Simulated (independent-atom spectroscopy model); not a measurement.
## Electron backscattering and penetration of Ga₂HgSe₄

Material: Ga₂HgSe₄, density 6.187 g/cm³ (from a cell in the Crystallography Open Database). Simulated by single-scattering Monte Carlo in a thick homogeneous target (6000 tracks per energy, so values carry statistical noise): Dirac partial-wave elastic cross sections of free atoms and continuous slowing down by the Joy-Luo formula, without straggling or secondary electrons. Tracks are followed down to 3 % of the beam energy or 100 eV, whichever is larger.

Beam tilt 0° from the normal.

```tsv
beam (keV)	backscatter coefficient	mean exit energy / beam energy	depth holding 99 % of tracks (nm)	median deposition depth (nm)	radius holding 90 % of exits (nm)
5	0.38	0.72	180	53	91
7	0.36	0.73	300	90	150
25	0.38	0.73	2200	660	1200
```

Run: 0.81 s of CPU time on 1 thread of Intel(R) Xeon(R) Processor @ 2.60GHz (shared host), peak memory 0.87 GiB.
